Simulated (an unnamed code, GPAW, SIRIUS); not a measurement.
# MnIr: 3 runs at one level of theory

```
Ir Mn
1.0
     2.72590    0.00000    0.00000
     0.00000    2.72590    0.00000
     0.00000    0.00000    3.64300
Ir Mn
1 1
Direct
  0.00000 0.00000 0.00000
  0.50000 0.50000 0.50000
```

Alike in all runs: task single point; functional PBEsol; k mesh 10 × 10 × 7; occupations fermi-dirac, width 0.05 eV; collinear spin, ferromagnetic start; no spin-orbit coupling. Pressure is positive in compression and, in plane waves, holds the error of the finite cutoff.

```tsv
program and potentials	plane-wave cutoff (eV)	notes	pressure (GPa)	net moment per atom (μB)
SIRIUS, all-electron FP-LAPW, apw+lo standard	-	-	-	?
unnamed code, all-electron LAPW, scalar-relativistic	-	-	-20.24	0.78
GPAW, PAW data sets generated for this functional	600	-	-20.08	0.76
```

Estimate from the other rows what the run with SIRIUS, all-electron FP-LAPW, apw+lo standard gave.

Net moment per atom 0.77 μB. The other rows, which needn't bracket it: pressure -20.24 to -20.08; net moment per atom 0.76 to 0.78.

Time and hardware: 3 timed runs behind this (inputs of 2 atoms) needed 1.8 to 3.5 min of wall time each, on 1 to 2 threads of AMD EPYC (Zen 3) or Arm Neoverse V2. The hosts were shared with other jobs. The unnamed code was a development build.
